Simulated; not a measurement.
Runs of the program on HgS. Symmetry: Fm-3m, No. 225, cubic system. The conventional cell has a = 5.582 Å, b = 5.582 Å, c = 5.582 Å, α = 90.00°, β = 90.00°, γ = 90.00°. Hg (site symmetry m-3m) is surrounded by 6 S at 2.79 Å. S (site symmetry m-3m) has 6 Hg at 2.79 Å as nearest neighbours. Measurements of this composition are mostly on another form, of space group No. 152.

```csv
task,level,cell,cutoff (eV),smearing,pressure (GPa),relaxed volume (Å³/atom)
band structure,revPBE,as given,202,fermi-dirac 0.05 eV,(a),-
relaxation of cell and atoms,RPBE+D4,relaxed,-,fermi-dirac 0.05 eV,0.0,20.50
single point,LDA,as given,203,gaussian 0.02 eV,(b),-
band structure,LDA,as given,203,fermi-dirac 0.05 eV,-7.1,-
relaxation of cell and atoms,RPBE+D3(BJ),relaxed,-,fermi-dirac 0.05 eV,0.0,17.95
```

Alike in all rows: potentials or basis all-electron LAPW, scalar-relativistic; no spin polarisation; k mesh 8 × 8 × 8; basis error allowed 0.001 eV/atom.

Problem. Fill in the values left out.

Solution. (a) 1.2; (b) -7.2.

Caveats: the volume moved by over 15 % (some runs).

Runs at the PBE level aren't shown here.

Time and hardware: 5 timed runs behind this (inputs of 2 atoms) took 5 to 19 s of wall time each (median 8.1 s), on one thread of Arm Neoverse V2. Of these: LDA single point, 5 s; RPBE+D3(BJ) cell relaxation, 19 s. Each time covers all that its run computed. The hosts were shared with other jobs. The program was a development build.
